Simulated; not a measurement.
# CuPd (Skaergaardite) under changes of volume

One of the cells (13.339 Å³/atom); the others are scaled copies at fixed shape and fractional positions:

```
Pd Cu
1.0
     2.98800    0.00000    0.00000
     0.00000    2.98800    0.00000
     0.00000    0.00000    2.98800
Pd Cu
1 1
Direct
  0.50000 0.50000 0.50000
  0.00000 0.00000 0.00000
```

```yaml
Program: an electronic-structure code
Functional: LDA
Potentials_or_basis: all-electron LAPW, scalar-relativistic
Cutoff: 296 eV (chosen from the basis error)
Basis_error_allowed: 0.001 eV/atom
k_mesh: 9 × 9 × 9
Occupations: fermi-dirac, width 0.05 eV
Spin: no spin polarisation
```

```tsv
volume (Å³/atom)	energy over the lowest point (meV/atom)	pressure (GPa)
12.538	0.00	0.6
12.805	2.61	-3.6
13.072	11.77	-7.2
13.339	26.65	-10.5
13.605	46.52	-13.3
13.872	?	?
14.139	98.71	-17.8
```

Question: What does the run at 13.872 Å³/atom give?

Answer: Energy over the lowest point 70.71 meV/atom; pressure -15.7 GPa.

Worked out: A Birch-Murnaghan fit of order 3 (a polynomial in V^(-2/3)) to the other rows has its minimum at 12.57 Å³/atom with B0 = V·E''(V) = 209 GPa and B' = 5.4. It gives 70.72 meV/atom at 13.872 Å³/atom, against the run's 70.71, and -dE/dV = -15.7 GPa, against -15.7.

Energies are extrapolated to zero smearing.

Cost: 7 timed runs behind this (LDA single point; inputs of 2 atoms) needed 11 to 13 s of wall time each (median 12 s), on one thread of Arm Neoverse V2. Launch command: `dft run input.yaml --threads 1 --pin off --max-ram 3072MiB --backend cpu --events-out ev --progress --plain --runs-dir out`. The hosts were shared, and the program was a development build.
